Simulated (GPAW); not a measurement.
Crystal: SnO2 (Cassiterite).

```
Sn O
1.0
     4.73800    0.00000    0.00000
     0.00000    4.73800    0.00000
     0.00000    0.00000    3.18650
Sn O
2 4
Direct
  0.50000 0.50000 0.50000
  0.00000 0.00000 0.00000
  0.80710 0.19290 0.50000
  0.69290 0.69290 0.00000
  0.19290 0.80710 0.50000
  0.30710 0.30710 0.00000
```

- Program: GPAW 26.7.0
- Task: relaxation of cell and atoms
- Functional: PW91
- Dispersion: D3(BJ)
- Potentials or basis: PAW data sets generated in the run's folder for this functional
- Cutoff: 800 eV
- Basis: pw
- k mesh: 4 × 4 × 5
- Occupations: fermi-dirac, width 0.05 eV
- Spin: no spin polarisation

At the start: pressure 6.5 GPa; volume 11.92 Å³/atom.

Question: Where does the relaxation end?

Answer: Over 11 steps the energy falls by 8.2 meV/atom and the volume is 12.28 Å³/atom (+3.0 %); space group P4_2/mnm (No. 136, to 0.05 Å).

Step by step:
| step | energy change (eV) | largest force (eV/Å) | pressure (GPa) | volume (Å³) |
| --- | --- | --- | --- | --- |
| 1 | 0.0000 | 0.2514 | 6.53 | 71.53 |
| 2 | -0.0128 | 0.1497 | 5.62 | 71.78 |
| 3 | -0.0399 | 0.1724 | 1.94 | 72.91 |
| 4 | -0.0433 | 0.1707 | 1.17 | 73.19 |
| 5 | -0.0486 | 0.0807 | -0.06 | 73.69 |
| 6 | -0.0492 | 0.0208 | -0.11 | 73.74 |
| 7 | -0.0492 | 0.0011 | -0.01 | 73.71 |
| 8 | -0.0492 | 0.0036 | 0.03 | 73.70 |
| 9 | -0.0493 | 0.0077 | 0.09 | 73.69 |
| 10 | -0.0493 | 0.0087 | 0.11 | 73.69 |
| 11 | -0.0493 | 0.0050 | 0.07 | 73.71 |

Final structure:
```
Sn O
1.0
     4.78489    0.00000    0.00000
     0.00000    4.78489    0.00000
     0.00000    0.00000    3.21940
Sn O
2 4
Direct
  0.50000 0.50000 0.50000
  0.00000 0.00000 0.00000
  0.80624 0.19376 0.50000
  0.69377 0.69377 0.00000
  0.19376 0.80624 0.50000
  0.30623 0.30623 0.00000
```

Caveat: the k mesh is coarse; the real-space grid changes only in steps as the cell moves.

Timing: the PW91+D3(BJ) cell relaxation behind this (6 atoms in its input) took 7.8 min of wall time on one thread of Arm Neoverse V1. The host was shared with other jobs.
